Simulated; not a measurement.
## A run on Al2Ru that went wrong

The input below was meant for crystalline Al2Ru, with PBEsol, plane waves and PAW.

```yaml
crystal:
  lattice:
    - [-1.56042162, 1.56042162, 4.22180559]
    - [1.56042162, -1.56042162, 4.22180559]
    - [1.56042162, 1.56042162, -4.22180559]
  atoms:
    - { symbol: Al, position: [0.65920219, 0.65920219, 0.0] }
    - { symbol: Al, position: [0.34079781, 0.34079781, 0.0] }
    - { symbol: Ru, position: [0.0, 0.0, 0.0] }
basis:
  ecutwfc: 420
kpoints:
  mp_grid: { grid: [18, 18, 18] }
hamiltonian:
  xc: pbesol
scf:
  occupations: { method: gaussian, width: 0.1 }
  max_iter: 3
output:
  forces: true
  stress: true
  eigenvalues: true
```

Command:

```bash
dft run input.yaml --threads 1 --pin off --max-ram 2560MiB --backend cpu --events-out ev --progress --plain --runs-dir out
```

Output, shortened (HF is the Harris–Foulkes energy, dr2 the density residual in eV):

```text
basis.fft_grid_basis auto: the FFT boxes are laid along the combinations [[1, 0, 1], [0, 1, 1], [0, 0, 1]] of the cell's own vectors, 3.121, 3.121 and 4.764 Å long. The dense box has 24×24×32 points. Along the cell's own vectors, as sized, it would have 32×32×32, 1.78 times as many. Of the 16 symmetry operations that the crystal satisfies within crystal.symmetry.tolerance (time reversal apart …
Pseudopotential: Al, paw, valence charge 3, recommended cutoff 420 eV (normal)
Pseudopotential: Ru, paw, valence charge 16, recommended cutoff 420 eV (normal)
Crystal: 3 atoms, lattice volume = 41.119 Å³
Basis set: ecut = 420 eV, 795 PW (Γ), FFT grids on a1+a3, a2+a3, a3, exchange–correlation on 48×48×64 points (8 copies of the dense FFT grid, shifted against one another)
Bands: 15, of which v1, the nominal top of the filled ones, is band 11 counted from 1 (10 counted from 0)
Symmetry: 16 space group operations
Space group: I4/mmm (ITA 139), of the structure as read, at distance tolerance 3.5e-5 Å
k-points: 480 of 5832
PAW frozen core: Al, regenerated for the run's functional, and the local potential with it (the file was generated under x = pbe(κ = 0.804, μ = 0.2195), c = pbe(β = 0.0667))
PAW frozen core: Ru, regenerated for the run's functional, and the local potential with it (the file was generated under x = pbe(κ = 0.804, μ = 0.2195), c = pbe(β = 0.0667))
Initial density: superposition of atomic densities, corrected by the library's trained network
SCF iter   1: HF=-6867.580114 eV  Δρ=8.54e-3  dr2=3.88e-2
SCF iter   2: HF=-6867.574378 eV  Δρ=3.64e-3  dr2=7.48e-3
SCF iter   3: HF=-6867.572957 eV  Δρ=7.28e-4  dr2=2.67e-4
Error: did not converge after 3 iterations: dr2 = 2.67e-4 (threshold 1.00e-7), under the density mixer `msr1`, which `scf.mixing.algorithm: auto` chose by the deck's other keys (type `scf.mixing.algorithm: msr1` to keep it); raise `scf.max_iter`, which need not help a stalled SCF …
```

Question: What is the cause?
A. No empty bands beside a smearing
B. Two atoms' positions swapped
C. Too few SCF iterations allowed
D. Fixed occupations on a metal
E. A charge on a gapped cell under fixed occupations

Answer: C. The limit came before the density residual met its threshold. The cure is a higher or no limit.

The change to the input:

```diff
 scf:
-  max_iter: 3
```

With the mended input the run converges and gives a pressure of -0.43 GPa, a largest force of 0.049 eV/Å, no gap.

The mended run took 22 s on 1 thread of Arm Neoverse V1 (shared host), peak memory 0.49 GiB.